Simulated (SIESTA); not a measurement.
The system is PtS2.

```
CELL_PARAMETERS angstrom
3.54320 0.00000 0.00000
-1.77160 3.06850 0.00000
0.00000 0.00000 5.03880
ATOMIC_POSITIONS crystal
Pt 0.00000 0.00000 0.00000
S 0.66667 0.33333 0.77300
S 0.33333 0.66667 0.22700
```

Base run:

* Program: SIESTA 5.4.2
* Functional: PBE
* Potentials or basis: PseudoDojo 0.4 standard (PBE files)
* Basis: TZDP (energy shift 0.003 Ry; two zetas on semicore shells)
* Grid cutoff: 800 Ry
* Energy shift: 0.003 Ry
* k mesh: 9 × 9 × 5
* Occupations: fermi-dirac, width 0.05 eV
* Spin: no spin polarisation

Its results: band gap on the k mesh 0.98 eV, indirect (least direct gap 1.03 eV); pressure 13.7 GPa; largest force 1.674 eV/Å.

Question: After a change of settings the same cell gave: band gap on the k mesh 0.71 eV, indirect (least direct gap 1.01 eV); pressure 33.0 GPa; largest force 3.991 eV/Å. Which change was it?
A. basis from TZDP (energy shift 0.003 Ry; two zetas on semicore shells) to DZ (energy shift 0.003 Ry; two zetas on semicore shells)
B. basis from TZDP (energy shift 0.003 Ry; two zetas on semicore shells) to SZ (energy shift 0.003 Ry)
C. basis from TZDP (energy shift 0.003 Ry; two zetas on semicore shells) to TZP (energy shift 0.003 Ry; two zetas on semicore shells)
D. basis from TZDP (energy shift 0.003 Ry; two zetas on semicore shells) to DZDP (energy shift 0.003 Ry; two zetas on semicore shells)

Answer: B.

Caveats: short orbitals over semicore shells can move pressures by several GPa; spin-orbit coupling is left out, which moves the levels of the heavy elements; an odd mesh through Γ misses points on the zone boundary, where band edges often lie; the basis of atomic orbitals isn't converged, which shifts pressures, moduli and gaps; forces of over 1 eV/Å show positions far from the minimum, so gaps and moduli don't describe the material at rest; the basis has no polarisation orbitals (some runs); the pressure on the cell as given is tens of GPa (some runs).

Cost: 7 timed runs behind this (PBE single point; inputs of 3 atoms) took 24 to 99 s of wall time each (median 50 s), on one thread of AMD EPYC 7R43 (Zen 3). Launch command of the longest: `siesta PtS2.fdf > PtS2.out 2>&1`. The hosts were shared with other jobs, which can slow a run.
